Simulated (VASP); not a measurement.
Crystal: YSb.

```
CELL_PARAMETERS angstrom
0.00000 3.05914 3.05914
3.05914 0.00000 3.05914
3.05914 3.05914 0.00000
ATOMIC_POSITIONS crystal
Y 0.50000 0.50000 0.50000
Sb 0.00000 0.00000 0.00000
```

Base run:

```yaml
Program: VASP 6.6.1
Functional: PBE
Potentials_or_basis: VASP PAW PBE potentials, release 64 (Y_sv, Sb)
Cutoff: 520 eV
k_mesh: 10 × 10 × 10
Occupations: methfessel-paxton, width 0.1 eV
Spin: no spin polarisation
```

Its results: pressure 2.7 GPa.

Q: After a change of settings the same cell gave: pressure -1.8 GPa. Which change was it?
A. functional from PBE to LDA; potentials or basis from VASP PAW PBE potentials, release 64 (Y_sv, Sb) to VASP PAW LDA potentials, release 64 (Y_sv, Sb)
B. spin from no spin polarisation to spin-orbit coupling, no magnetisation
C. functional from PBE to r2SCAN; further incar settings from ALGO = Fast; EDIFF = 1e-07 to ALGO = Normal; EDIFF = 1e-07

A: A.

Cost: 4 timed runs behind this (inputs of 2 atoms) took 28 s to 2.3 min of wall time each, on 4 MPI ranks of AMD EPYC 9R45 (Zen 5). Among them: LDA band structure, 28 s; PBE band structure with spin-orbit coupling, 2.3 min. This isn't a like-for-like benchmark. The hosts were shared with other jobs.
